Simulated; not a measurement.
How fast does Li move in SiC?

Theory: DFT PBE, scalar-relativistic, plane waves, PAW. Run with 420 eV cutoff, 2×2×2 k-mesh, Gaussian smearing of 0.02 eV, no spin polarisation.

Host crystal, relaxed:

```
Si C
1.0
     3.09194    0.00000    0.00000
    -1.54597    2.67770    0.00000
     0.00000    0.00000    5.07429
Si C
2 2
Direct
  0.33333 0.66667 0.49958
  0.66667 0.33333 0.99958
  0.33333 0.66667 0.87542
  0.66667 0.33333 0.37542
```

In a supercell of 32 host sites, interstitial Li hops to an equivalent place, moving 2.54 Å. Climbing-image nudged elastic band at fixed cell; the order of the saddle wasn't checked, and the small cell leaves errors of about a tenth of an eV.

| image | path (Å) | E − E(0) (eV) |
| --- | --- | --- |
| 0 | 0.00 | 0.000 |
| 1 | 0.44 | 0.415 |
| 2 | 0.88 | 1.322 |
| 3 | 1.31 | 1.825 |
| 4 | 1.74 | 1.296 |
| 5 | 2.17 | 0.346 |
| 6 | 2.60 | 0.000 |

Task: What are the barriers forward and back, and what attempt frequency does the shape suggest?

Result: Forward 1.83 eV, back 1.83 eV, the ends being level. For a sinusoidal profile E_b sin²(πx/l), with the Li atom alone moving, ν = (1/l)√(E_b/2m) = 1.4×10¹³ s⁻¹, within an order of magnitude of the customary 10¹³ s⁻¹; a true prefactor needs the vibrations at the minimum and at the saddle.

Task: With ν = 10¹³ s⁻¹, give the forward jump rate along this one path, the wait 1/k for that jump, the diffusivity D ≈ l²k and the distance √(Dt) covered in an hour at 300, 600 and 1000 K, taking the host as solid throughout.

Result: k = ν exp(−E_b/k_BT):
```
T (K) k (1/s) wait (s) D (cm²/s)  √(Dt) in 1 h (nm)
  300  2.2×10⁻¹⁸  4.6×10¹⁷  1.4×10⁻³³           2.2×10⁻⁸
  600   4.7×10⁻³       215  3.0×10⁻¹⁸                1.0
 1000       6322  1.6×10⁻⁴  4.1×10⁻¹²               1210
```

D = l²k holds for six equivalent jumps in three dimensions (z l²k/6) and is a scale otherwise. Long-range transport needs a connected net of such jumps, and traps slow it. D is that of an interstitial already there. An error of 0.1 eV in the barrier changes k by a factor of 48 at 300 K and 3.2 at 1000 K.

Cost: 1 run of about 5.9 core-minutes, on Arm Neoverse V2 (shared hosts).